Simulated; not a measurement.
The system is CaSi2.

```
Ca Si
1.0
     1.91913    1.10801    5.27851
    -1.91913    1.10801    5.27851
     0.00000   -2.21602    5.27851
Ca Si
1 2
Direct
  0.00000 0.00000 0.00000
  0.19684 0.19684 0.19684
  0.80316 0.80316 0.80316
```

The cell is a database's computed one.

| Quantity | Value |
| --- | --- |
| Program | unnamed code |
| Task | relaxation of cell and atoms |
| Functional | BLYP |
| Potentials or basis | built-in PAW |
| Cutoff | 420 eV (not typed: the program's choice for these potentials) |
| k mesh | 8 × 8 × 8 |
| Occupations | fermi-dirac, width 0.05 eV |
| Spin | no spin polarisation |

At the start: volume 22.45 Å³/atom.

Q: Where does the relaxation end?

A: It ends after 5 steps and the volume is 23.40 Å³/atom (+4.3 %); space group R-3m (No. 166, to 0.05 Å).

Step by step:
| step | energy change (eV) | largest force (eV/Å) | volume (Å³) |
| --- | --- | --- | --- |
| 1 | 0.0000 | 0.1963 | 67.35 |
| 2 | -0.0222 | 0.2052 | 70.20 |
| 3 | -0.0257 | 0.0188 | 70.21 |
| 4 | -0.0258 | 0.0003 | 70.21 |
| 5 | -0.0262 | 0.0001 | 70.21 |

Final structure:
```cif
data_structure
_symmetry_space_group_name_H-M 'P 1'
_symmetry_Int_Tables_number 1
_cell_length_a 5.7799
_cell_length_b 5.7799
_cell_length_c 5.7799
_cell_angle_alpha 39.463
_cell_angle_beta 39.463
_cell_angle_gamma 39.463
_cell_volume 70.21
loop_
_atom_site_label
_atom_site_type_symbol
_atom_site_fract_x
_atom_site_fract_y
_atom_site_fract_z
_atom_site_occupancy
Ca1 Ca 0.00000 0.00000 0.00000 1
Si1 Si 0.19740 0.19740 0.19740 1
Si2 Si 0.80260 0.80260 0.80260 1
```

Caveat: the plane-wave basis is chosen anew once the cell has moved, so the energies of steps on either side of that aren't comparable; the PAW data sets come from PBE, with cores solved anew for the run's functional, which leaves a small shift of forces and pressure.

Time and hardware: the BLYP cell relaxation behind this (3 atoms in its input) took 7.3 s of wall time on 2 threads of Intel Xeon Platinum 8259CL (Skylake/Cascade Lake), with a peak memory of 0.42 GiB. Command: `dft run input.yaml --threads 2 --pin off --max-ram 5632MiB --backend cpu --events-out ev --progress --plain --runs-dir out`. The host was shared, so the time is rough. The program was a development build.
